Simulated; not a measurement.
# PtS (P4_2/mmc): relaxation of cell and atoms with LDA

Aim: the relaxation of cell and atoms of PtS with LDA.

Everything below comes from runs of the program. Logs are shortened: lines on timing, memory, paths and dates and some standing lists are left out, and cuts for length are marked.

### Step 1. The structure

It takes space group P4_2/mmc (No. 131, tetragonal). The conventional cell has a = 3.494 Å, b = 3.494 Å, c = 6.116 Å, α = 90.00°, β = 90.00°, γ = 90.00°. Around Pt (site symmetry mmm) lie 4 S at 2.32 Å. S (site symmetry -4m2) has 4 Pt at 2.32 Å as nearest neighbours.

The cell comes from a database or a generator and needn't be the stable form of this composition.

### Step 2. Relaxation of cell and atoms, LDA

input.yaml

```yaml
crystal:
  lattice:
    - [3.49446173, 0.0, 0.0]
    - [0.0, 3.49446173, 0.0]
    - [0.0, 0.0, 6.11629389]
  atoms:
    - { symbol: Pt, position: [0.0, 0.5, 0.0] }
    - { symbol: Pt, position: [0.5, 0.0, 0.5] }
    - { symbol: S, position: [0.0, 0.0, 0.25] }
    - { symbol: S, position: [0.0, 0.0, 0.75] }
hamiltonian:
  xc: lda
  pseudopotentials: { kind: paw }
kpoints:
  mp_grid: { grid: [8, 8, 5] }
scf:
  occupations: { method: fermi_dirac, width: 0.05 }
output:
  forces: true
  stress: true
  eigenvalues: true
  write_density: true
  write_potential: true
  elf: true
  volumetric_format: npy
relax:
  f_tol: 0.01
  max_steps: 40
  cell: { stress_tol: 0.05 }
```

Potentials or basis: built-in PAW.

Started as:

```
> dft run input.yaml --threads 2 --pin off --max-ram 5632MiB --backend cpu --events-out ev --progress --plain --runs-dir out
```

What it wrote:

```text
Warning: RAYON_NUM_THREADS=2 ignored (pool sized by the plan → 2); use --threads N
Engine: dft, x86_64-unknown-linux-gnu
Pseudopotentials: kind: paw
Pseudopotential: Pt, paw, valence charge 18, recommended cutoff 420 eV (normal), Pt.paw
Pseudopotential: S, paw, valence charge 6, recommended cutoff 420 eV (normal), S.paw
Functional definition: SPW92
  exchange = slater_x
  correlation = pw_c
Crystal: 4 atoms, lattice volume = 74.688 Å³
Basis set: ecut = 420 eV, 1449 PW (Γ)
Bands: 29, of which v1, the nominal top of the filled ones, is band 24 counted from 1 (23 counted from 0)
Symmetry: 16 space group operations
Space group: P42/mmc (ITA 131), of the structure as read, at distance tolerance 4.2e-5 Å
k-points: 45 of 320
Non-local potential: Pt, projectors of the file, l = 0: 3, l = 1: 2, l = 2: 2, l = 3: 1
Non-local potential: S, projectors of the file, l = 0: 2, l = 1: 2, l = 2: 2
PAW form: soft (Blöchl's): semilocal exchange-correlation on the pseudo side does not see the compensation charge
PAW frozen core: Pt, regenerated for the run's functional, and the local potential with it (the file was generated under x = pbe(κ = 0.804, μ = 0.2195149727645171), c = pbe(β = 0.06672455060314922))
PAW frozen core: S, regenerated for the run's functional, and the local potential with it (the file was generated under x = pbe(κ = 0.804, μ = 0.2195149727645171), c = pbe(β = 0.06672455060314922))
PAW one-centre angular grid: Pt, 590 points (default); XC on 64 Gauss nodes
PAW one-centre angular grid: S, 110 points (default); XC on 64 Gauss nodes
Initial density: superposition of atomic densities (neutral atoms: chi_scale 0, normalization atom), corrected by the library's trained network
Initial wavefunctions: pseudopotential atomic-orbital guess
Functional: x = slater, c = lda
SCF iter   1: F=—  HF=-26230.867785 eV  |F-HF|=—  |Δ(HF+E_count)|=         —  Δρ=7.09e-3  dr2=2.83e-2  ethr=1.77e-3  ⟨swp⟩=5.8  Hψ=5539  notcnv=0
preconditioner: auto → none  [insulator: Δε(μ)=0.407 eV  Ē_g=8.723 eV  σ=0.050 eV  W_gap=0.95  n_scr=16 (ndim 8)  ℏωp=24.3 eV  f_vac=0.014  D(μ)=0.01/eV (n_scr^D=0)  ε∞_Penn≈8.8]
SCF iter   2: F=—  HF=-26230.860642 eV  |F-HF|=—  |Δ(HF+E_count)|=   7.14e-3  Δρ=3.25e-3  dr2=4.14e-3  ethr=5.90e-5  ⟨swp⟩=2.0  Hψ=2453  notcnv=0  defer=16
SCF iter   3: F=—  HF=-26230.860124 eV  |F-HF|=—  |Δ(HF+E_count)|=   5.18e-4  Δρ=1.71e-3  dr2=2.26e-3  ethr=8.62e-6  ⟨swp⟩=2.1  Hψ=1956  notcnv=0  defer=16
SCF iter   4: F=—  HF=-26230.859603 eV  |F-HF|=—  |Δ(HF+E_count)|=   5.21e-4  Δρ=5.59e-4  dr2=1.73e-4  ethr=4.71e-6  ⟨swp⟩=2.0  Hψ=1903  notcnv=0  defer=16
SCF iter   5: F=—  HF=-26230.859566 eV  |F-HF|=—  |Δ(HF+E_count)|=   3.70e-5  Δρ=1.06e-4  dr2=3.70e-6  ethr=3.60e-7  ⟨swp⟩=2.6  Hψ=2013  notcnv=0  defer=16
SCF iter   6: F=—  HF=-26230.859564 eV  |F-HF|=—  |Δ(HF+E_count)|=   2.58e-6  Δρ=1.27e-5  dr2=3.84e-8  ethr=2.08e-10  ⟨swp⟩=8.3  Hψ=9350  notcnv=0
SCF iter   7: F=-26230.859564 eV  HF=-26230.859564 eV  |F-HF|=1.42e-10  |Δ(HF+E_count)|=   8.82e-9  Δρ=1.13e-6  dr2=2.73e-10  ethr=7.99e-11  ⟨swp⟩=5.9  Hψ=7211  notcnv=0
SCF 1 converged in 7 iterations: F = -26230.859564 eV  dr2 = 2.73e-10
relax step   1: F+E_penalty+E_count = -26230.85956357 eV  Δ(F+E_penalty+E_count) = +0.000e0 eV  max|allowed force component| = 1.527e-16 eV/Å  Δτ_max = 0.0000 Å  P = -5.977 GPa  Ω = 74.688 Å³  (7 SCF iters, dr2 threshold 1.00e-7 eV, accepted)
Crystal: 4 atoms, lattice volume = 71.425 Å³
Basis set: ecut = 420 eV, 1377 PW (Γ)
Initial density: handed on by an earlier stage of this run
Initial wavefunctions: those handed on with the density
iter 1 solved again at ethr=3.47e-5 eV; its pass at ethr=3.10e-3 eV (dr2=1.66e-2 eV) is discarded
SCF iter   1: F=—  HF=-26230.918923 eV  |F-HF|=—  |Δ(HF+E_count)|=         —  Δρ=4.62e-3  dr2=1.76e-2  ethr=3.47e-5  ⟨swp⟩=1.0  Hψ=6296  notcnv=0
preconditioner: auto → none  [insulator: Δε(μ)=0.554 eV  Ē_g=9.054 eV  σ=0.050 eV  W_gap=0.99  n_scr=16 (ndim 8)  ℏωp=24.9 eV  f_vac=0.004  D(μ)=0.00/eV (n_scr^D=0)  ε∞_Penn≈8.5]
SCF iter   2: F=—  HF=-26230.914766 eV  |F-HF|=—  |Δ(HF+E_count)|=   4.16e-3  Δρ=1.69e-3  dr2=1.35e-3  ethr=3.47e-5  ⟨swp⟩=2.0  Hψ=1850  notcnv=0
SCF iter   3: F=—  HF=-26230.914464 eV  |F-HF|=—  |Δ(HF+E_count)|=   3.03e-4  Δρ=3.72e-4  dr2=4.31e-5  ethr=2.81e-6  ⟨swp⟩=2.0  Hψ=1931  notcnv=0
SCF iter   4: F=—  HF=-26230.914459 eV  |F-HF|=—  |Δ(HF+E_count)|=   5.18e-6  Δρ=5.79e-5  dr2=1.35e-6  ethr=8.98e-8  ⟨swp⟩=2.6  Hψ=2153  notcnv=0
iter 5 did not close the SCF: its close was put off for the readings that it lacked (scf_convergence_deferred on its scf_iter line)
SCF iter   5: F=-26230.914459 eV  HF=-26230.914459 eV  |F-HF|=2.10e-9  |Δ(HF+E_count)|=   2.13e-8  Δρ=9.63e-6  dr2=1.64e-8  ethr=2.81e-9  ⟨swp⟩=2.2  Hψ=2219  notcnv=0
SCF iter   6: F=-26230.914459 eV  HF=-26230.914459 eV  |F-HF|=3.75e-10  |Δ(HF+E_count)|=   3.93e-9  Δρ=1.18e-6  dr2=6.54e-10  ethr=3.42e-11  ⟨swp⟩=5.3  Hψ=7292  notcnv=0
SCF 2 converged in 6 iterations: F = -26230.914459 eV  dr2 = 6.54e-10
relax step   2: F+E_penalty+E_count = -26230.91445854 eV  Δ(F+E_penalty+E_count) = -5.489e-2 eV  max|allowed force component| = 4.260e-29 eV/Å  Δτ_max = 0.0000 Å  P = +0.767 GPa  Ω = 71.425 Å³  energy of the carried Pulay correction = +7.372e-4 eV  (6 SCF iters, dr2 threshold 4.00e-7 eV, accepted)
Crystal: 4 atoms, lattice volume = 71.841 Å³
Basis set: ecut = 420 eV, 1401 PW (Γ)
iter 1 solved again at ethr=6.92e-7 eV; its pass at ethr=3.10e-3 eV (dr2=3.32e-4 eV) is discarded
SCF iter   1: F=—  HF=-26230.915393 eV  |F-HF|=—  |Δ(HF+E_count)|=         —  Δρ=6.79e-4  dr2=3.74e-4  ethr=6.92e-7  ⟨swp⟩=2.9  Hψ=6367  notcnv=0
preconditioner: auto → none  [insulator: Δε(μ)=0.563 eV  Ē_g=9.026 eV  σ=0.050 eV  W_gap=0.99  n_scr=16 (ndim 8)  ℏωp=24.8 eV  f_vac=0.005  D(μ)=0.00/eV (n_scr^D=0)  ε∞_Penn≈8.5]
SCF iter   2: F=—  HF=-26230.915311 eV  |F-HF|=—  |Δ(HF+E_count)|=   8.17e-5  Δρ=2.49e-4  dr2=2.50e-5  ethr=6.92e-7  ⟨swp⟩=2.0  Hψ=1896  notcnv=0
SCF iter   3: F=—  HF=-26230.915307 eV  |F-HF|=—  |Δ(HF+E_count)|=   4.33e-6  Δρ=6.63e-5  dr2=1.44e-6  ethr=5.20e-8  ⟨swp⟩=2.1  Hψ=1902  notcnv=0
iter 4 did not close the SCF: its close was put off for the readings that it lacked (scf_convergence_deferred on its scf_iter line)
SCF iter   4: F=-26230.915307 eV  HF=-26230.915307 eV  |F-HF|=1.19e-8  |Δ(HF+E_count)|=   6.91e-9  Δρ=1.05e-5  dr2=3.84e-8  ethr=3.00e-9  ⟨swp⟩=2.1  Hψ=1810  notcnv=0
iter 5 did not close the SCF: its close was put off for the readings that it lacked (scf_convergence_deferred on its scf_iter line)
SCF iter   5: F=-26230.915307 eV  HF=-26230.915307 eV  |F-HF|=1.09e-10  |Δ(HF+E_count)|=   3.17e-9  Δρ=1.55e-6  dr2=5.47e-10  ethr=8.00e-11  ⟨swp⟩=2.8  Hψ=2459  notcnv=0
SCF iter   6: F=-26230.915307 eV  HF=-26230.915307 eV  |F-HF|=1.46e-11  |Δ(HF+E_count)|=  7.28e-12  Δρ=1.43e-7  dr2=6.18e-12  ethr=1.14e-12  ⟨swp⟩=4.6  Hψ=6623  notcnv=0
SCF 3 converged in 6 iterations: F = -26230.915307 eV  dr2 = 6.18e-12
relax step   3: F+E_penalty+E_count = -26230.91530654 eV  Δ(F+E_penalty+E_count) = -8.480e-4 eV  max|allowed force component| = 1.388e-17 eV/Å  Δτ_max = 0.0000 Å  P = -0.058 GPa  Ω = 71.841 Å³  energy of the carried Pulay correction = +6.469e-4 eV  (6 SCF iters, dr2 threshold 4.00e-7 eV, accepted)
Crystal: 4 atoms, lattice volume = 71.808 Å³
iter 1 solved again at ethr=6.36e-9 eV; its pass at ethr=3.10e-3 eV (dr2=3.05e-6 eV) is discarded
SCF iter   1: F=—  HF=-26230.915322 eV  |F-HF|=—  |Δ(HF+E_count)|=         —  Δρ=6.20e-5  dr2=2.73e-6  ethr=6.36e-9  ⟨swp⟩=3.0  Hψ=6321  notcnv=0
preconditioner: auto → none  [insulator: Δε(μ)=0.561 eV  Ē_g=9.027 eV  σ=0.050 eV  W_gap=0.99  n_scr=16 (ndim 8)  ℏωp=24.8 eV  f_vac=0.005  D(μ)=0.00/eV (n_scr^D=0)  ε∞_Penn≈8.5]
SCF iter   2: F=—  HF=-26230.915322 eV  |F-HF|=—  |Δ(HF+E_count)|=   5.49e-7  Δρ=2.38e-5  dr2=1.80e-7  ethr=5.69e-9  ⟨swp⟩=2.1  Hψ=1874  notcnv=0
SCF iter   3: F=—  HF=-26230.915322 eV  |F-HF|=—  |Δ(HF+E_count)|=   2.02e-8  Δρ=6.79e-6  dr2=1.34e-8  ethr=3.74e-10  ⟨swp⟩=2.4  Hψ=1990  notcnv=0
iter 4 did not close the SCF: its close was put off for the readings that it lacked (scf_convergence_deferred on its scf_iter line)
SCF iter   4: F=-26230.915322 eV  HF=-26230.915322 eV  |F-HF|=1.16e-10  |Δ(HF+E_count)|=  6.04e-10  Δρ=9.24e-7  dr2=3.09e-10  ethr=2.80e-11  ⟨swp⟩=2.1  Hψ=1769  notcnv=0
iter 5 did not close the SCF: its close was put off for the readings that it lacked (scf_convergence_deferred on its scf_iter line)
SCF iter   5: F=-26230.915322 eV  HF=-26230.915322 eV  |F-HF|=7.28e-12  |Δ(HF+E_count)|=  7.28e-12  Δρ=1.20e-7  dr2=3.66e-12  ethr=1.00e-12  ⟨swp⟩=2.5  Hψ=2196  notcnv=0
SCF iter   6: F=-26230.915322 eV  HF=-26230.915322 eV  |F-HF|=1.09e-11  |Δ(HF+E_count)|=  3.64e-12  Δρ=1.52e-8  dr2=4.58e-14  ethr=1.00e-12  ⟨swp⟩=4.0  Hψ=5449  notcnv=0
SCF 4 converged in 6 iterations: F = -26230.915322 eV  dr2 = 4.58e-14
relax step   4: F+E_penalty+E_count = -26230.91532188 eV  Δ(F+E_penalty+E_count) = -1.534e-5 eV  max|allowed force component| = 1.527e-16 eV/Å  Δτ_max = 0.0000 Å  P = -0.001 GPa  Ω = 71.808 Å³  energy of the carried Pulay correction = +6.538e-4 eV  (6 SCF iters, accepted)
Initial wavefunctions: pseudopotential atomic-orbital guess (no wavefunctions were taken with the density)
iter 1 solved again at ethr=1.64e-7 eV; its pass at ethr=3.10e-3 eV (dr2=7.88e-5 eV) is discarded
SCF iter   1: F=—  HF=-26230.914647 eV  |F-HF|=—  |Δ(HF+E_count)|=         —  Δρ=6.82e-5  dr2=4.87e-7  ethr=1.64e-7  ⟨swp⟩=3.0  Hψ=9001  notcnv=0
SCF iter   2: F=—  HF=-26230.914651 eV  |F-HF|=—  |Δ(HF+E_count)|=   4.83e-6  Δρ=3.11e-5  dr2=8.85e-8  ethr=1.01e-9  ⟨swp⟩=2.6  Hψ=2414  notcnv=0
SCF iter   3: F=—  HF=-26230.914651 eV  |F-HF|=—  |Δ(HF+E_count)|=   1.79e-8  Δρ=3.98e-6  dr2=2.88e-9  ethr=1.84e-10  ⟨swp⟩=2.3  Hψ=1696  notcnv=0
SCF iter   4: F=—  HF=-26230.914651 eV  |F-HF|=—  |Δ(HF+E_count)|=  5.20e-10  Δρ=8.05e-7  dr2=7.40e-11  ethr=6.00e-12  ⟨swp⟩=2.3  Hψ=2168  notcnv=0
iter 5 did not close the SCF: its close was put off for the readings that it lacked (scf_convergence_deferred on its scf_iter line)
SCF iter   5: F=-26230.914651 eV  HF=-26230.914651 eV  |F-HF|=7.28e-12  |Δ(HF+E_count)|=  5.82e-11  Δρ=9.33e-8  dr2=1.75e-12  ethr=1.00e-12  ⟨swp⟩=1.0  Hψ=1305  notcnv=0
SCF iter   6: F=-26230.914651 eV  HF=-26230.914651 eV  |F-HF|=7.28e-12  |Δ(HF+E_count)|=  1.09e-11  Δρ=1.10e-8  dr2=2.89e-14  ethr=1.00e-12  ⟨swp⟩=4.0  Hψ=5150  notcnv=0
SCF 5 converged in 6 iterations: F = -26230.914651 eV  dr2 = 2.89e-14
relax step   5: F+E_penalty+E_count = -26230.91465147 eV  Δ(F+E_penalty+E_count) = +6.704e-4 eV  max|allowed force component| = 5.551e-17 eV/Å  Δτ_max = 0.0000 Å  P = +0.001 GPa  Ω = 71.808 Å³  stress off target by 1.76e-3 GPa  SCF on the basis re-selected at this cell (its energy is not comparable with the rows above)  (6 SCF iters)
basis re-selected at this cell: Δ(F+E_penalty+E_count) = +6.704e-4 eV, ΔP = +0.002 GPa vs the last step (what re-selecting the basis moved, of the pressure what is left beyond the Pulay correction that the steps carried, after the strain that the cell walked since its last selection, with what the two solves' SCF thresholds leave and, on support functions, any second-order correction that the steps lacked; it is no measure of the basis error at this ecutwfc). This SCF's stress stands 1.76e-3 GPa from its target on what of the cell is left free (relax.cell.stress_tol is 5.00e-2 GPa) and its largest allowed force component is 5.55e-17 eV/Å (relax.f_tol is 1.00e-2 eV/Å): within both
SCF converged after 6 iterations
Free energy (F): -26230.914651 eV
Harris-Foulkes:  -26230.914651 eV  (|F-HF|=7.28e-12)
Internal energy: -26230.914593 eV  (E = F + TS)
E sigma→0 (E₀):  -26230.914622 eV
Entropy (-TS):   -0.000059 eV (-0.015 meV/atom)
Fermi energy:    13.013844 eV
--- Per-component energies (eV) ---
  E_band       = -573.912849
  E_kinetic    = 1499.692113
  E_local      = -4782.589770  (includes V_loc(G=0)·N_el)
  E_nonlocal   = 471.557417
  E_hartree    = 1812.293018
  E_xc         = -715.598071
  E_vxc        = -784.043501  (∫ρ·V_xc dr)
  E_paw        = -19494.072449  (= ΣΔE_a)
  E_vpaw       = -603.115481  (= ΣTr[D̂ρ^β])
  E_aug_tail   = 0.000334  (compensation charges beyond the density's cutoff)
  E_ewald      = -5023.431318
  E_core_change = 1.234134  (= ΣΔE_core)
  E_smearing   = -0.000059  (= −TS)
  E_closure    = -0.000000  (closes the sum)
  Σ components = -26230.914651   (vs F -26230.914651, Δ=0.00e0)
--- Forces (eV/Å), atoms counted from 1 ---
  atom   1  Pt     0.00000000    -0.00000000     0.00000000
  atom   2  Pt     0.00000000     0.00000000     0.00000000
  atom   3  S      0.00000000     0.00000000     0.00000000
  atom   4  S      0.00000000     0.00000000    -0.00000000
  max |Σ_I F_I| component: 2.76e-29 eV/Å
--- Stress (GPa, compression-positive) ---
        0.000607       0.000000       0.000000
        0.000000       0.000607       0.000000
        0.000000       0.000000       0.001759
  P = ⅓ Tr σ = 0.0010 GPa (0.010 kbar)
--- Band table (eV; the first three rows and the last of 45) ---
  k-point 0: bands = ["-85.6945", "-85.6943", "-40.1614", "-40.1614", "-40.0695", "-40.0577", "-39.2928", "-39.2928", "-2.9475", "-0.6065", "3.5305", "6.1714", "6.1714", "8.1505", "9.1236", "9.5639", "9.9365", "9.9365", "10.3958", "10.3958", "10.4458", "10.6556", "10.7736", "11.2162", "16.3088", "16.3088", "16.5214", "17.7744", "19.5819"]
  k-point 1: bands = ["-85.6945", "-85.6943", "-40.1614", "-40.1614", "-40.0684", "-40.0588", "-39.2928", "-39.2928", "-2.7994", "-0.9836", "4.1081", "6.1943", "6.1943", "7.8564", "9.2127", "9.3926", "9.3926", "9.4450", "10.4756", "10.5297", "10.7407", "10.9424", "11.1743", "11.1743", "15.6098", "15.6098", "17.0486", "18.0367", "19.5125"]
  k-point 2: bands = ["-85.6944", "-85.6944", "-40.1614", "-40.1614", "-40.0654", "-40.0618", "-39.2928", "-39.2928", "-2.3691", "-1.7117", "5.3983", "6.2336", "6.2336", "6.8246", "8.9939", "8.9939", "9.3929", "9.4157", "10.3363", "10.4924", "10.5551", "10.6563", "12.1719", "12.1719", "14.4628", "14.4628", "18.0919", "18.5541", "19.2526"]
  k-point 44: bands = ["-85.6937", "-85.6937", "-40.1867", "-40.1847", "-40.0593", "-40.0593", "-39.3078", "-39.3068", "-1.0360", "-0.9540", "5.9058", "5.9058", "6.6166", "6.8859", "6.9975", "6.9975", "9.4156", "9.8860", "10.2151", "10.2151", "11.3906", "11.3906", "12.5069", "12.5069", "14.0564", "15.0314", "15.2462", "16.5388", "18.6734"]
--- Relaxed structure (4 steps of the walk, 4 accepted, 1 SCFs on fresh bases) ---
  F+E_penalty+E_count = -26230.91465147 eV   max|allowed force component| = 5.551e-17 eV/Å   (the final SCF, on the basis selected at the relaxed cell)
  cell:  # Å, volume = 71.8076 Å³
    - [3.4463060482729033, -8.98932316505557e-35, 0.0]
    - [-8.98932316505557e-35, 3.4463060482729033, 0.0]
    - [0.0, 0.0, 6.045928775658401]
  atoms:
    - { symbol: Pt, position: [-4.543253848198765e-34, 0.5, 0.0] }
    - { symbol: Pt, position: [0.5, 3.367914817722941e-35, 0.5] }
    - { symbol: S, position: [1.4936964599098029e-34, 7.010322093622262e-36, 0.25] }
    - { symbol: S, position: [1.5066137520592798e-34, 7.010322093622262e-36, 0.75] }
```

Run time: 16 s. Hardware: 2 threads of Intel Xeon at 2.70GHz, shared host; peak memory 0.42 GiB.

What came out:

- Free energy: -26230.9147 eV
- Relaxed volume: 17.95 Å³/atom
- Relaxed cell: a = 3.446 Å, b = 3.446 Å, c = 6.046 Å, α = 90.00°, β = 90.00°, γ = 90.00°
- Space group after relaxing (to 0.05 Å): P4_2/mmc (No. 131)
- Energy gained by relaxing: 13.8 meV/atom
- Ionic steps: 5
- Pressure after relaxing: 0.0 GPa
- Band gap on the k mesh: 0.56 eV, direct

The path:
```csv
step,energy change (eV),largest force (eV/Å),volume (Å³)
1,0.0000,0.0000,74.69
2,-0.0549,0.0000,71.43
3,-0.0557,0.0000,71.84
4,-0.0558,0.0000,71.81
5,-0.0551,0.0000,71.81
```

Final structure:
```
Pt S
1.0
     3.44631    0.00000    0.00000
     0.00000    3.44631    0.00000
     0.00000    0.00000    6.04593
Pt S
2 2
Direct
  0.00000 0.50000 0.00000
  0.50000 0.00000 0.50000
  0.00000 0.00000 0.25000
  0.00000 0.00000 0.75000
```

Caveat: odd divisions of the mesh miss points on the zone boundary, where band edges often lie, so the gap on the mesh can be too wide; the plane-wave basis is chosen anew once the cell has moved, so the energies of steps on either side of that aren't comparable; spin-orbit coupling is left out, which moves the levels of the heavy elements; the PAW data sets come from PBE, with cores solved anew for the run's functional, which leaves a small shift of forces and pressure.
